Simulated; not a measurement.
Input of a run:

input.yaml

```yaml
crystal:
  lattice:
    - [2.1432990152, -5.2837738283, 0.0]
    - [2.1432990152, 5.2837738283, 0.0]
    - [0.0, 0.0, 3.83365494]
  atoms:
    - { symbol: "Y", position: [0.85937218, 0.14062782, 0.25] }
    - { symbol: "Y", position: [0.14062782, 0.85937218, 0.75] }
    - { symbol: Si, position: [0.57552388, 0.42447612, 0.25] }
    - { symbol: Si, position: [0.42447612, 0.57552388, 0.75] }
hamiltonian:
  xc: pbe
  pseudopotentials: { kind: paw }
  dispersion: d3bj
kpoints:
  mp_grid: { grid: [7, 7, 7] }
scf:
  occupations: { method: fermi_dirac, width: 0.05 }
output:
  forces: true
  stress: true
relax:
  f_tol: 0.01
  max_steps: 40
  cell: { stress_tol: 0.05 }
```

Potentials or basis: built-in PAW.

Command:

```bash
$ dft run input.yaml --threads 2 --pin off --max-ram 5632MiB --backend cpu --events-out ev --progress --plain --runs-dir out
```

(1) Predict the relaxed cell.

(2) What does it give for the relaxed volume?

(3) Predict the space group after relaxing (to 0.05 Å).

## Answers

(1) a = 5.632 Å, b = 5.632 Å, c = 3.802 Å, α = 90.00°, β = 90.00°, γ = 135.87°.

(2) 21.00 Å³/atom.

(3) Cmcm (No. 63).

Timing: the PBE+D3(BJ) cell relaxation behind this (4 atoms in its input) took 10 s of wall time on 2 threads of Intel Xeon 6975P-C (Granite Rapids), with a peak memory of 0.49 GiB. The host was shared with other jobs. The program was a development build.
